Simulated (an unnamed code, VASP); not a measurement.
GaSb: VASP beside the unnamed code

```
Ga Sb
1.0
     0.00000    3.05900    3.05900
     3.05900    0.00000    3.05900
     3.05900    3.05900    0.00000
Ga Sb
1 1
Direct
  0.00000 0.00000 0.00000
  0.25000 0.25000 0.25000
```

Alike in both runs: task relaxation of cell and atoms; functional PBE; k mesh 6 × 6 × 6; occupations fermi-dirac, width 0.01 eV; no spin polarisation.

|  | VASP | unnamed code |
| --- | --- | --- |
| version | VASP 6.6.1 | unnamed code |
| potentials or method | VASP PAW PBE potentials, release 64 (Ga_d, Sb) | plane waves, PAW |
| plane-wave cutoff (eV) | 600 | 420 |
| valence electrons in the cell | 18 | 28 |

```csv
,VASP,unnamed code,unnamed code less VASP
relaxed volume (Å³/atom),30.11,30.07,-0.040
relaxed cell length with the largest relative difference (Å),4.400,4.398,-0.0020
energy change over the relaxation (meV/atom),-11,-10,+0.5
```

The two sets of potentials don't hold the same shells in valence.

 Zero-point motion and thermal expansion aren't in these numbers. PBE usually gives volumes a little too large and moduli too small.
